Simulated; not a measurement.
Crystal: NiPt.

```xyz
2
Lattice="2.7099 0.0000 0.0000 0.0000 2.7099 0.0000 0.0000 0.0000 3.5783" Properties=species:S:1:pos:R:3 pbc="T T T"
Pt    0.0000    0.0000    0.0000
Ni    1.3550    1.3550    1.7892
```

The cell comes from a database or a generator and needn't be the stable form of this composition.

```yaml
Program: an electronic-structure code
Task: relaxation of cell and atoms
Functional: BLYP
Dispersion: D4
Potentials_or_basis: built-in PAW
Cutoff: "420 eV (not typed: the program's choice for these potentials)"
k_mesh: 10 × 10 × 8
Occupations: fermi-dirac, width 0.05 eV
Spin: collinear spin, ferromagnetic start
Starting_moments: "[0.0, 1.0] μB"
```

At the start: volume 13.14 Å³/atom.

**Question.** Where does the relaxation end?

**Answer.** It ends after 5 steps and the volume is 13.42 Å³/atom (+2.1 %); space group P4/mmm (No. 123, to 0.05 Å); moment 1.07 μB per cell.

Step by step:
```tsv
step	energy change (eV)	largest force (eV/Å)	volume (Å³)
1	0.0000	0.0000	26.28
2	-0.0072	0.0000	26.89
3	-0.0073	0.0000	26.85
4	-0.0073	0.0000	26.84
5	-0.0075	0.0000	26.84
```

Final structure:
```cif
data_structure
_symmetry_space_group_name_H-M 'P 1'
_symmetry_Int_Tables_number 1
_cell_length_a 2.7371
_cell_length_b 2.7371
_cell_length_c 3.5830
_cell_angle_alpha 90.000
_cell_angle_beta 90.000
_cell_angle_gamma 90.000
_cell_volume 26.84
loop_
_atom_site_label
_atom_site_type_symbol
_atom_site_fract_x
_atom_site_fract_y
_atom_site_fract_z
_atom_site_occupancy
Pt1 Pt 0.00000 0.00000 0.00000 1
Ni1 Ni 0.50000 0.50000 0.50000 1
```

Caveat: the plane-wave basis is chosen anew once the cell has moved, so the energies of steps on either side of that aren't comparable; pairwise dispersion overbinds metals, which lowers pressure and volume; the PAW data sets come from PBE, with cores solved anew for the run's functional, which leaves a small shift of forces and pressure.

The BLYP+D4 cell relaxation behind this (2 atoms in its input) took 62 s on 2 threads of Intel Xeon at 2.5 GHz (Skylake/Cascade Lake), with a peak memory of 0.47 GiB. Command: `dft run input.yaml --threads 2 --pin off --max-ram 5632MiB --backend cpu --events-out ev --progress --plain --runs-dir out`. The host was shared, so the time is rough. The program was a development build.
